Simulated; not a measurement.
Charge transition levels of the V on the Al site in AlN, term by term

Computed with DFT PBE, scalar-relativistic, plane waves, PAW. (420 eV cutoff, 2×2×2 k-mesh, shifted by half a step, Gaussian smearing of 0.01 eV, collinear spin)

Host crystal, relaxed:

```
Al N
1.0
     0.00000    2.20159    2.20159
     2.20159    0.00000    2.20159
     2.20159    2.20159    0.00000
Al N
1 1
Cartesian
  0.0000 0.0000 0.0000
  3.3024 3.3024 3.3024
```

The V on the Al site was set at (0.000, 0.000, 0.000) of the host cell, in a supercell of 32 sites (341 Å³), relaxed at fixed cell in each charge q, from a start with the atoms near it displaced at random. The host's Kohn–Sham gap is 3.31 eV and its static dielectric constant 8.7 (mean). For each charge: the supercell's free energy over the neutral one with q electrons exchanged at the valence band top, F(q) − F(0) + qE_v; the image-charge term; and the term that aligns the potential far from the defect with the host's.

```tsv
q	F(q) − F(0) + qE_v (eV)	image charge (eV)	alignment (eV)
+1	-2.852	0.344	0.329
0	0.000	0.000	0.000
-1	3.824	0.344	-0.375
```

**Question.** Add the terms and find the levels between neighbouring charges, ε(q/q′) = [A(q′) − A(q)]/(q − q′), with and without the two corrections.

**Answer.** A(q): -2.179 eV for +1, 0.000 eV for 0, 3.792 eV for -1.
```tsv
level	corrected (eV over E_v)	uncorrected (eV)
(+1/0)	2.18	2.85
(0/-1)	3.79	3.82
```

As a check, a point charge in a simple cubic cell of this volume has q²αe²/(2εL) = 0.338 q² eV (e² = 14.40 eV Å, α = 2.837, L = 6.99 Å); the shape of the real cell can change it somewhat. The term grows as q², so it pushes donor levels down and acceptor levels up. The program doubts the alignment for q = +1, -1, so levels beside it are uncertain by about that term.

**Question.** Which of these charges is lowest with the Fermi level at the valence band top, at mid-gap and at the conduction band bottom?

**Answer.** The line A(q) + qE_F that lies lowest gives the charge: +1 at E_F = 0.00 eV, +1 at E_F = 1.66 eV, 0 at E_F = 3.31 eV. (0/-1) falls outside this Kohn–Sham gap, so the change of charge isn't reached within it; the real gap is usually wider and may hold a localised level, while a level that comes from a carrier in the host's bands only marks the band edge and moves with it. In charge -1 the cell has partly filled levels, from a carrier spread over the host's bands, a defect level that the small cell broadens into a band, or a degenerate defect level, so the levels beside it are doubtful. In charge -1 the extra carrier may sit in the host's bands, sampled away from their edge; a term of -0.36 eV would put the level beside it at that edge (it also undoes corrections that don't apply to a spread carrier) and isn't included above. Charges beyond those computed could lie lower near the band edges.

**Question.** The neutral defect forms at 2.50 eV with atoms taken from and returned to the elements. What are the formation energies at those three Fermi levels, and what share of sites would hold the defect at 1200 K with E_F at mid-gap, if the host still stood at that temperature?

**Answer.** E_f = E_f(0) + A(q) + qE_F = 0.32, 1.98, 2.50 eV. In the dilute limit the share is exp(−E_f/k_BT) = exp(−1.979/0.1034) = 4.9×10⁻⁹, leaving out degeneracy and vibrational entropy. Both elements stand at their elemental potentials, a limit that the host or competing compounds often put out of reach. The small cell and the narrow Kohn–Sham gap leave errors of tenths of an eV or more, which change the share by orders of magnitude.

This zinc-blende form isn't the usual stable structure of the compound.

Time and hardware: 7 of the runs behind this took 1.1 s to 2.7 min of wall time each (median 4.7 s), on 1 to 4 threads of AMD EPYC 9R45 (Zen 5) or Arm Neoverse V1 (where recorded). For example: PBE single point, 1.1 s on 4 threads; PBE relaxation (3 runs), 60 s to 2.7 min each on 4 threads. Launch command of the longest: `dft run input.yaml --threads 4 --pin off --max-ram 10240MiB --backend cpu --events-out ev --progress --plain --runs-dir out`. Each time covers all that its run computed. Some machines were shared, and the program was a development build.
